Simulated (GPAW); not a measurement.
Input of a GPAW 26.7.0 run:

Contents of run.py:

```python
import json
import numpy as np
from ase.dft.bandgap import bandgap
from ase.dft.wannier import Wannier
from ase.io import read, write
from ase.units import GPa
from gpaw import GPAW, PW, setup_paths

setup_paths.insert(0, '.')

atoms = read('HfS2.cif')

calc = GPAW(mode=PW(600),
            xc='GGA_X_PBEINT+GGA_C_PBEINT',
            kpts={'size': (8, 8, 5), 'gamma': True},
            occupations={'name': 'fermi-dirac', 'width': 0.05},
            nbands=24,
            convergence={'density': 1e-05, 'energy': 1e-05},
            maxiter=150,
            txt='gpaw.txt')
atoms.calc = calc
energy = atoms.get_potential_energy()
forces = atoms.get_forces()
stress = atoms.get_stress()
calc.write('gs.gpw')
write('result.traj', atoms)
print(f'Energy: {energy:.6f} eV')
print('Forces (eV/A):')
print(forces.round(4))
print('Stress (GPa):', (stress / GPa).round(3))
print('Fermi level:', round(calc.get_fermi_level(), 4), 'eV')
print(f'Gap: {bandgap(calc)[0]:.4f} eV, direct: {bandgap(calc, direct=True)[0]:.4f} eV')

nocc = int(round(calc.get_number_of_electrons() / 2))
full = calc.fixed_density(kpts={'size': (5, 5, 5), 'gamma': True}, symmetry='off', nbands=nocc + 6,
                          convergence={'bands': nocc}, txt='full.txt')
wan, values = None, []
for seed in range(6):  # several starts, since the search can end in a local maximum
    trial = Wannier(nwannier=nocc, calc=full, nbands=nocc, functional='std',
                    initialwannier='random' if seed == 0 else 'random', rng=np.random.RandomState(seed))
    trial.localize(tolerance=1e-6)
    values.append(trial.get_functional_value())
    print(f'start {seed}: functional {values[-1]:.5f}', flush=True)
    if values[-1] == max(values):
        wan = trial
wan.localize(step=0.1, tolerance=1e-8)
wan.translate_all_to_cell((0, 0, 0))
centres, spreads = wan.get_centers(), wan.get_spreads()
for x, s in zip(centres, spreads):
    d = np.linalg.norm(atoms.repeat(3).positions - atoms.cell.sum(0) - x, axis=1)
    print(x.round(4), f'spread {s:.4f} A^2, nearest {atoms[d.argmin() % len(atoms)].symbol} at {d.min():.3f} A')
onsite = wan.get_hopping((0, 0, 0)).diagonal().real
print('On-site energies:', onsite.round(4))
json.dump({'centres': centres.tolist(), 'spreads': spreads.tolist(), 'onsite': onsite.tolist(), 'values': values},
          open('wannier.json', 'w'))
```

Contents of HfS2.cif:

```cif
data_HfS2
_cell_length_a 3.63966418
_cell_length_b 3.63966418
_cell_length_c 6.05556247
_cell_angle_alpha 90.00000000
_cell_angle_beta 90.00000000
_cell_angle_gamma 120.00000000
_space_group_name_H-M_alt 'P1'
_space_group_name_Hall 'P 1'
_space_group_IT_number 1
loop_
_space_group_symop_operation_xyz
'x,y,z'
loop_
_atom_site_label
_atom_site_type_symbol
_atom_site_symmetry_multiplicity
_atom_site_Wyckoff_symbol
_atom_site_fract_x
_atom_site_fract_y
_atom_site_fract_z
_atom_site_occupancy
Hf1 Hf 1 a 0.0000000000 0.0000000000 0.0000000000 1
S1 S 1 a 0.3333333333 0.6666666667 0.2360479500 1
S2 S 1 a 0.6666666667 0.3333333333 0.7639520500 1
```

Potentials or basis: PAW data sets generated in the run's folder for this functional, pw.

The run is started by

```sh
$ gpaw-setup -f GGA_X_PBEINT+GGA_C_PBEINT Hf S
$ OMP_NUM_THREADS=1 python run.py
```

Question: Predict the total Wannier spread.

Answer: 14.85 Å² over 12 functions.

Question: Estimate the pressure.

Answer: -0.1 GPa.

Wannier centres (Å) and spreads (Å²):
| function | x | y | z | spread |
| --- | --- | --- | --- | --- |
| 1 | 2.272 | 0.790 | 5.021 | 1.674 |
| 2 | 1.848 | 1.034 | 4.306 | 1.766 |
| 3 | 3.575 | 0.101 | 6.022 | 0.293 |
| 4 | 1.347 | 0.772 | 5.004 | 1.685 |
| 5 | -0.452 | 2.362 | 1.034 | 1.675 |
| 6 | 1.757 | 3.102 | 0.041 | 0.350 |
| 7 | -0.029 | 2.119 | 1.749 | 1.766 |
| 8 | 1.825 | 1.600 | 5.004 | 1.685 |
| 9 | -0.005 | 1.552 | 1.053 | 1.684 |
| 10 | 0.473 | 2.380 | 1.051 | 1.684 |
| 11 | -1.781 | 3.085 | 5.962 | 0.297 |
| 12 | 0.088 | 0.017 | 0.087 | 0.291 |

Caveat: spin-orbit coupling is left out, which moves the levels of the heavy elements; an odd mesh through Γ misses points on the zone boundary, where band edges often lie.

The gap isn't set beside the measured one, since this odd mesh misses points on the zone boundary.

The GPAW run behind this (3 atoms in its input) took 4.5 min (wall time) on one thread of Arm Neoverse V2. The host was shared with other jobs.
